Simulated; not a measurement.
**GeCl4 with oxygen replacing Cl — gradients around a point defect**

Defect: oxygen replacing Cl, cell charge -1, 40 atoms; a supercell of GeCl4 (space group P2_1/c) built from a measured structure from the Crystallography Open Database (COD), with the ions relaxed around the defect (PBE).

```xyz
40
Lattice="9.6900 0.0000 0.0000 0.0000 12.9020 0.0000 -2.2111 0.0000 9.5206" Properties=species:S:1:pos:R:3 pbc="T T T"
Ge    1.1485    3.5049    6.4430
Ge    1.0301   10.1858    6.0503
Ge    5.2740    0.5344    8.1723
Ge    5.3694    6.8699    8.1649
Ge    6.4580    2.7980    3.4241
Ge    6.4725    9.1882    3.4157
Ge    2.1488    5.9624    1.3438
Ge    2.1750   12.5523    1.2465
Cl    1.8842    2.6406    4.5415
Cl    1.9070    9.2413    4.3491
Cl    6.7434    5.8830    0.3346
Cl    6.5625   12.4230    0.2975
Cl    5.4868    3.7269    5.0775
Cl    5.5776   10.1878    5.0743
Cl    0.8042    0.8339    9.2147
Cl    0.8757    6.9370    9.2158
O     2.0937    3.2714    7.8007
Cl    2.4294   10.1298    7.6654
Cl    3.9699    0.5175    6.4942
Cl    3.9651    6.8146    6.5627
Cl    5.1896    2.8727    1.7106
Cl    5.1039    9.1817    1.7778
Cl    3.4712    5.9756    3.0188
Cl    3.5173   12.4777    2.9142
Cl   -0.8994    2.6625    6.5619
Cl   -0.7328    9.1193    6.6174
Cl    7.1836    5.9178    7.5742
Cl    7.0606   12.3631    7.6704
Cl    8.2772    3.8152    2.9717
Cl    8.2427   10.2357    2.8352
Cl    0.3140    0.4851    1.8948
Cl    0.3788    7.0536    1.8625
Cl    0.7050    5.5876    5.8076
Cl    0.5267   12.2042    5.6014
Cl    5.7761    2.5182    8.7443
Cl    5.8021    8.9092    8.6776
Cl    6.8968    0.7558    3.9000
Cl    6.9780    7.1908    3.9606
Cl    1.6141    3.9777    0.8137
Cl    1.7957   10.5338    0.6089
```

Atom numbers follow the list; atoms alike are taken as one site, whose name carries the number of the first.

The defect sits at fractional position (0.4030, 0.2536, 0.8193).

Computed with an electronic-structure code: DFT, PBE, plane waves and PAW, scalar-relativistic, 420 eV cutoff, Γ-centred 2×2×2 k-points, Fermi–Dirac smearing 0.01 eV, cell charge -1.

V_zz is the principal component of the electric field gradient with the largest magnitude, η = (V_xx − V_yy)/V_zz and C_Q = eQV_zz/h.

Moments used: Q(17O) = -25.58 mb; Q(73Ge) = -196.0 mb; Q(35Cl) = -81.12 mb.

The last gradient column comes from a run on the pure host: its own cell of 20 atoms at the same lattice, PBE, 3×5×3 k-points, ions relaxed with PBE. Small differences can come from the two k-meshes.

Problem. What gradients do the nuclei at and around the defect feel?

Solution. The run is not spin-polarised.

```
site  atoms alike  distance (Å)  to the next image (Å)  V_zz (10²¹ V/m²)     η  C_Q (MHz)  V_zz (η) in the pure host
   O            1          0.00                   9.69             13.42  0.11      -8.30             Cl 27.6 (0.02)
 Ge1            1          1.67                   8.76            -14.58  0.04       69.1                0.19 (0.77)
Cl15            1          3.10                   8.52              29.2  0.03      -57.3                27.6 (0.02)
Cl25            1          3.30                   6.84              22.2  0.06      -43.5                27.3 (0.00)
 Cl9            1          3.33                   6.74              22.7  0.05      -44.5                27.6 (0.02)
Cl33            1          3.36                   8.66              22.5  0.05      -44.1                27.6 (0.01)
Cl21            1          3.57                   6.84              27.8  0.03      -54.5                27.6 (0.02)
Cl19            1          3.58                   8.39              28.3  0.02      -55.6                27.6 (0.02)
Cl39            1          3.76                   7.04              28.4  0.02      -55.8                27.6 (0.01)
Cl35            1          3.88                   6.13              28.5  0.04      -55.9                27.6 (0.01)
Cl16            1          4.11                   8.95              27.7  0.00      -54.3                27.6 (0.02)
Cl11            1          4.12                   7.98              27.9  0.03      -54.7                27.6 (0.02)
 Ge6            1          8.13                   8.57             -0.48  0.58       2.25                0.19 (0.77)
Cl30            1          8.46                   8.51              27.3  0.01      -53.6                27.3 (0.00)
```

The nearest sites are listed, then the nearest (where missing) and the farthest of each element: 14 of 40 sites, with |V_zz| up to 28.1 on the others.

Against the pure host, among the host's own atoms, the gradient tensor moves most on Ge1 at 1.67 Å, by 14.58 along its most changed direction (V_zz from 0.19 to -14.58, now along another axis); on Cl30, the farthest listed (8.46 Å), it moves by 1.02. On Ge1 and Ge6 the largest value lies along another axis than in the host, so the two V_zz can't be compared directly.

The impurity has 1 Ge at 1.67 Å. It stands 0.5 Å off the host's site.

The defect repeats with the cell of 40 atoms, so it feels its images. Ge6 and Cl30 lie about as near to a second image as to the first, so V_zz and η there (zeros too) aren't those beside a lone defect. A uniform background compensates the cell's charge.

Cost: of two timed runs behind this (inputs of 20 to 40 atoms), the shorter took 1.9 min of wall time and the longer 8.7 min, on 4 threads of Arm Neoverse N1 or Arm Neoverse V1. Launch command: `dft run input.yaml --threads 4 --pin off --max-ram 8192MiB --backend cpu --events-out ev --progress --plain --runs-dir out`. The machines were shared, and the program was a development build.
